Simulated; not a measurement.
# TaS2 (P-3m1): settings compared, part 2 of 2

The steps go on from the part before.

### Step 5. Single point, SVWN5, 18.60 Å³/atom (volume scaled by 0.98)

File input.yaml:

```yaml
crystal:
  lattice:
    - [3.3275161011, 0.0, 0.0]
    - [-1.6637580505, 2.8817134751, 0.0]
    - [0.0, 0.0, 5.8206699559]
  atoms:
    - { symbol: Ta, position: [0.0, 0.0, 0.0] }
    - { symbol: S, position: [0.6666666667, 0.3333333333, 0.75] }
    - { symbol: S, position: [0.3333333333, 0.6666666667, 0.25] }
hamiltonian:
  xc: { exchange: slater, correlation: vwn5 }
  pseudopotentials: { kind: paw }
kpoints:
  mp_grid: { grid: [9, 9, 5] }
scf:
  occupations: { method: fermi_dirac, width: 0.05 }
output:
  forces: true
  stress: true
  eigenvalues: true
  write_density: true
  write_potential: true
  elf: true
  volumetric_format: npy
```

Launch:

```
> dft run input.yaml --threads 2 --pin off --max-ram 5120MiB --backend cpu --events-out ev --progress --plain --runs-dir out
```

Wall time 1.8 s (2 threads of Arm Neoverse V1, shared host); peak memory 0.33 GiB.

The run converged. Its results:

- Free energy: -11426.0604 eV
- Pressure: 4.4 GPa
- Largest force: 1.122 eV/Å
- Band gap on the k mesh: none (metal or under the smearing width)

Caveat: the PAW data sets come from PBE, with cores solved anew for the run's functional, which leaves a small shift of forces and pressure; forces of over 1 eV/Å show positions far from the minimum, so gaps and moduli don't describe the material at rest.

### Step 6. Single point, SVWN5, 18.98 Å³/atom

Changes to input.yaml since step 5:

```diff
@@ -2,5 +2,5 @@
   lattice:
-    - [3.3275161011, 0.0, 0.0]
-    - [-1.6637580505, 2.8817134751, 0.0]
-    - [0.0, 0.0, 5.8206699559]
+    - [3.35, 0.0, 0.0]
+    - [-1.675, 2.9011851027, 0.0]
+    - [0.0, 0.0, 5.86]
   atoms:
@@ -20,5 +20 @@
   eigenvalues: true
-  write_density: true
-  write_potential: true
-  elf: true
-  volumetric_format: npy
```

Potentials or basis: built-in PAW.

Launch:

```
> dft run input.yaml --threads 2 --pin off --max-ram 5120MiB --backend cpu --events-out ev --progress --plain --runs-dir out
```

Run time: 1.4 s. Hardware: 2 threads of Arm Neoverse V1, shared host; peak memory 0.33 GiB.

The run converged. Its results:

```
Free energy            : -11426.0807 eV
Pressure               : 1.4 GPa
Largest force          : 0.770 eV/Å
Band gap on the k mesh : none (metal or under the smearing width)
```

Caveat: the PAW data sets come from PBE, with cores solved anew for the run's functional, which leaves a small shift of forces and pressure.

### Step 7. Single point, SVWN5, 19.36 Å³/atom (volume scaled by 1.02)

Changes to input.yaml since step 6:

```diff
@@ -2,5 +2,5 @@
   lattice:
-    - [3.35, 0.0, 0.0]
-    - [-1.675, 2.9011851027, 0.0]
-    - [0.0, 0.0, 5.86]
+    - [3.372186077, 0.0, 0.0]
+    - [-1.6860930385, 2.920398809, 0.0]
+    - [0.0, 0.0, 5.898809078]
   atoms:
@@ -20 +20,5 @@
   eigenvalues: true
+  write_density: true
+  write_potential: true
+  elf: true
+  volumetric_format: npy
```

Launch:

```
> dft run input.yaml --threads 2 --pin off --max-ram 5120MiB --backend cpu --events-out ev --progress --plain --runs-dir out
```

It took 1.9 s on 2 threads of Arm Neoverse V1, shared host; peak memory 0.33 GiB.

The run converged. Its results:

```
Free energy            : -11426.0804 eV
Pressure               : -1.4 GPa
Largest force          : 0.442 eV/Å
Band gap on the k mesh : none (metal or under the smearing width)
```

Caveat: the PAW data sets come from PBE, with cores solved anew for the run's functional, which leaves a small shift of forces and pressure.

### Step 8. Single point, SVWN5, 19.74 Å³/atom (volume scaled by 1.04)

Changes to input.yaml since step 7:

```diff
@@ -2,5 +2,5 @@
   lattice:
-    - [3.372186077, 0.0, 0.0]
-    - [-1.6860930385, 2.920398809, 0.0]
-    - [0.0, 0.0, 5.898809078]
+    - [3.3940840028, 0.0, 0.0]
+    - [-1.6970420014, 2.939362969, 0.0]
+    - [0.0, 0.0, 5.9371141064]
   atoms:
@@ -20,5 +20 @@
   eigenvalues: true
-  write_density: true
-  write_potential: true
-  elf: true
-  volumetric_format: npy
```

Launch:

```
> dft run input.yaml --threads 2 --pin off --max-ram 5120MiB --backend cpu --events-out ev --progress --plain --runs-dir out
```

Run time: 1.4 s. Hardware: 2 threads of Arm Neoverse V1, shared host; peak memory 0.33 GiB.

Results (log left out):

```yaml
Free_energy: -11426.0615 eV
Pressure: -3.9 GPa
Largest_force: 0.137 eV/Å
Band_gap_on_the_k_mesh: none (metal or under the smearing width)
```

Caveat: the PAW data sets come from PBE, with cores solved anew for the run's functional, which leaves a small shift of forces and pressure.

### Step 9. Single point, SVWN5, 20.12 Å³/atom (volume scaled by 1.06)

Changes to input.yaml since step 8:

```diff
@@ -2,5 +2,5 @@
   lattice:
-    - [3.3940840028, 0.0, 0.0]
-    - [-1.6970420014, 2.939362969, 0.0]
-    - [0.0, 0.0, 5.9371141064]
+    - [3.4157029551, 0.0, 0.0]
+    - [-1.7078514776, 2.9580855309, 0.0]
+    - [0.0, 0.0, 5.9749311394]
   atoms:
```

Potentials or basis: built-in PAW.

Launch:

```
> dft run input.yaml --threads 2 --pin off --max-ram 5120MiB --backend cpu --events-out ev --progress --plain --runs-dir out
```

Run time: 1.4 s. Hardware: 2 threads of Arm Neoverse V1, shared host; peak memory 0.33 GiB.

Results (log left out):

| Quantity | Value |
| --- | --- |
| Free energy | -11426.0258 eV |
| Pressure | -6.1 GPa |
| Largest force | 0.148 eV/Å |
| Band gap on the k mesh | none (metal or under the smearing width) |

Caveat: the PAW data sets come from PBE, with cores solved anew for the run's functional, which leaves a small shift of forces and pressure.

### Step 10. Equation of state, SVWN5

Potentials or basis: built-in PAW.

No new run: the results of the series are fitted here.

Results:

```
Equilibrium volume                        : 19.17 Å³/atom
Bulk modulus at fixed shape and positions : 139 GPa
Pressure derivative of the bulk modulus   : 4.2
```

Energy against volume, from the lowest point:
| volume (Å³/atom) | energy (meV/atom) |
| --- | --- |
| 17.845 | 43.99 |
| 18.225 | 21.16 |
| 18.605 | 6.77 |
| 18.984 | 0.00 |
| 19.364 | 0.10 |
| 19.744 | 6.41 |
| 20.123 | 18.31 |

Caveat: the cell was scaled at fixed shape and fractional positions, which overstates the stiffness of a crystal with free parameters, most of all of layers and chains. Spin-orbit coupling is left out, which matters for the levels of Ta.

### Step 11. Band structure, PBE

File input.yaml:

```yaml
crystal:
  lattice:
    - [3.35, 0.0, 0.0]
    - [-1.675, 2.9011851027, 0.0]
    - [0.0, 0.0, 5.86]
  atoms:
    - { symbol: Ta, position: [0.0, 0.0, 0.0] }
    - { symbol: S, position: [0.6666666667, 0.3333333333, 0.75] }
    - { symbol: S, position: [0.3333333333, 0.6666666667, 0.25] }
hamiltonian:
  xc: pbe
  pseudopotentials: { kind: nc }
kpoints:
  mp_grid: { grid: [9, 9, 5] }
  band_path:
    path:
      - [[0.0, 0.0, 0.0], [0.5, 0.0, 0.0], [0.3333333333, 0.3333333333, 0.0], [0.0, 0.0, 0.0], [0.0, 0.0, 0.5], [0.5, 0.0, 0.5], [0.3333333333, 0.3333333333, 0.5], [0.0, 0.0, 0.5]]
      - [[0.5, 0.0, 0.5], [0.5, 0.0, 0.0]]
      - [[0.3333333333, 0.3333333333, 0.0], [0.3333333333, 0.3333333333, 0.5]]
    npoints: 14
scf:
  occupations: { method: fermi_dirac, width: 0.05 }
  n_extra_bands: 7
output:
  forces: true
  stress: true
  eigenvalues: true
  fatbands: false
```

Potentials or basis: NC with PseudoDojo standard (PBE files).

Launch:

```
> dft run input.yaml --threads 2 --pin off --max-ram 5120MiB --backend cpu --events-out ev --progress --plain --runs-dir out
```

Run time: 12 s. Hardware: 2 threads of Arm Neoverse V1, shared host; peak memory 0.56 GiB.

It converged, with:

* Free energy: -8668.7830 eV
* Pressure: 9.1 GPa
* Largest force: 1.223 eV/Å
* Band gap on the k mesh: none (metal or under the smearing width)

Forces on the atoms (eV/Å):
```
Ta   0.000  0.000  0.000
S    0.000  0.000 -1.223
S    0.000  0.000  1.223
```

Stress tensor (GPa, compression positive):
```
 7.51  0.00  0.00
 0.00  7.51  0.00
 0.00  0.00 12.27
```

Levels at the corners of the path, in eV from the Fermi level:
```tsv
point	band 17	band 18	band 19	band 20	band 21	band 22
Γ	-1.35	-0.80	-0.80	0.03	0.03	0.28
M	-4.11	-3.46	-2.27	-0.81	2.46	3.01
K	-3.81	-3.81	-3.20	1.17	2.14	2.14
Γ	-1.35	-0.80	-0.80	0.03	0.03	0.28
A	-3.56	-0.94	-0.94	0.00	0.00	1.24
L	-4.24	-2.25	-1.99	-1.24	2.45	3.00
H	-3.79	-3.56	-3.56	1.25	1.47	1.47
A	-3.56	-0.94	-0.94	0.00	0.00	1.24
L	-4.24	-2.25	-1.99	-1.24	2.45	3.00
M	-4.11	-3.46	-2.27	-0.81	2.46	3.01
K	-3.81	-3.81	-3.20	1.17	2.14	2.14
H	-3.79	-3.56	-3.56	1.25	1.47	1.47
```

Caveat: spin-orbit coupling is left out, which moves the levels of the heavy elements; this functional lacks dispersion, which binds the layers, so the pressure and a relaxed spacing across them are unreliable; forces of over 1 eV/Å show positions far from the minimum, so gaps and moduli don't describe the material at rest.

### Step 12. Summary

```tsv
task	level	potentials or basis	cutoff (eV)	points for each segment of the path	gap on the mesh (eV)	pressure (GPa)	largest force (eV/Å)
density of states	r2SCAN	built-in PAW	500	-	none	7.8	1.00
equation of state	SVWN5	built-in PAW	420	-	-	-	-
band structure	PBE	NC with PseudoDojo standard (PBE files)	1000	14	none	9.1	1.22
```

Alike in all rows: no spin polarisation; cell as given; k mesh 9 × 9 × 5; smearing fermi-dirac 0.05 eV.

Caveats: forces of over 1 eV/Å show positions far from the minimum, so gaps and moduli don't describe the material at rest (some runs); the PAW data sets come from PBE, with cores solved anew for the run's functional, which leaves a small shift of forces and pressure (some runs); the cell was scaled at fixed shape and fractional positions, which overstates the stiffness of a crystal with free parameters, most of all of layers and chains (some runs); spin-orbit coupling is left out, which moves the levels of the heavy elements (some runs); this functional lacks dispersion, which binds the layers, so the pressure and a relaxed spacing across them are unreliable (some runs).

Absolute energies hang on the potentials; compare differences alone.
